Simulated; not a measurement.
ZrNi: course of a relaxation

The calculation used DFT PBEsol, scalar-relativistic, plane waves, PAW. Settings: 420 eV cutoff, 14×14×10 k-mesh, Gaussian smearing of 0.10 eV, no spin polarisation.

What was changed: relaxed at 20 GPa.

Other phases may be more stable at this pressure.

Command:

```bash
dft run input.yaml --threads 1 --pin off --max-ram 2560MiB --backend cpu --events-out ev --progress --plain --runs-dir out
```

Input:

```yaml
crystal:
  lattice:
    - [1.5607253291, -4.7625712531, 0.0]
    - [1.5607253291, 4.7625712531, 0.0]
    - [0.0, 0.0, 3.898578561]
  atoms:
    - { symbol: Zr, position: [0.640108003, 0.359891997, 0.25] }
    - { symbol: Zr, position: [0.359891997, 0.640108003, 0.75] }
    - { symbol: Ni, position: [0.9167409856, 0.0832590144, 0.25] }
    - { symbol: Ni, position: [0.0832590144, 0.9167409856, 0.75] }
basis:
  ecutwfc: 420
kpoints:
  mp_grid: { grid: [14, 14, 10] }
hamiltonian:
  xc: pbesol
scf:
  occupations: { method: gaussian, width: 0.1 }
output:
  forces: true
  stress: true
  eigenvalues: true
relax:
  adjacent_minimum: "off"
  f_tol: 0.008
  max_steps: 50
  cell: { stress_tol: 0.08, p_target: 20.0 }
```

F is the free energy. Steps run on the plane waves of an earlier cell, but the last one, and at times one on the way, on a freshly chosen basis, so a repeated geometry can differ a little in energy. The relaxation lowers the enthalpy F + PV at the target pressure, so F itself can rise.

Steps:

| step | F − F(1) (eV) | largest force component (eV/Å) | V (Å³/atom) | P (GPa) |
| --- | --- | --- | --- | --- |
| 1 | 0.0000 | 0.173 | 14.489 | 20.72 |
| 2 | -0.0001 | 0.157 | 14.487 | 20.19 |
| 3 | -0.0173 | 0.015 | 14.517 | 19.89 |
| 4 | -0.0138 | 0.004 | 14.510 | 20.00 |
| 5 | -0.0125 | 0.001 | 14.507 | 20.01 |
| 6 | -0.0126 | 0.001 | 14.507 | 20.01 |

Relaxed structure:

```yaml
crystal:
  lattice:
    - [1.54935, -4.76578, 0.00000]
    - [1.54935, 4.76578, 0.00000]
    - [0.00000, 0.00000, 3.92941]
  atoms:
    - { symbol: Zr, position: [0.64122, 0.35878, 0.25000] }
    - { symbol: Zr, position: [0.35878, 0.64122, 0.75000] }
    - { symbol: Ni, position: [0.91667, 0.08333, 0.25000] }
    - { symbol: Ni, position: [0.08333, 0.91667, 0.75000] }
```

The structure is orthorhombic, space group Cmcm (No. 63). Conventional cell: a = 3.099 Å, b = 9.532 Å, c = 3.929 Å, α = 90.00°, β = 90.00°, γ = 90.00°. Zr (site symmetry m2m) is surrounded by 7 Ni at 2.56 to 2.64 Å. Ni (site symmetry m2m) is surrounded by 2 Ni at 2.53 Å and 7 Zr at 2.56 to 2.64 Å.

The run converged. It took 3.6 min on 1 thread of Arm Neoverse V2 (shared host), peak memory 0.79 GiB.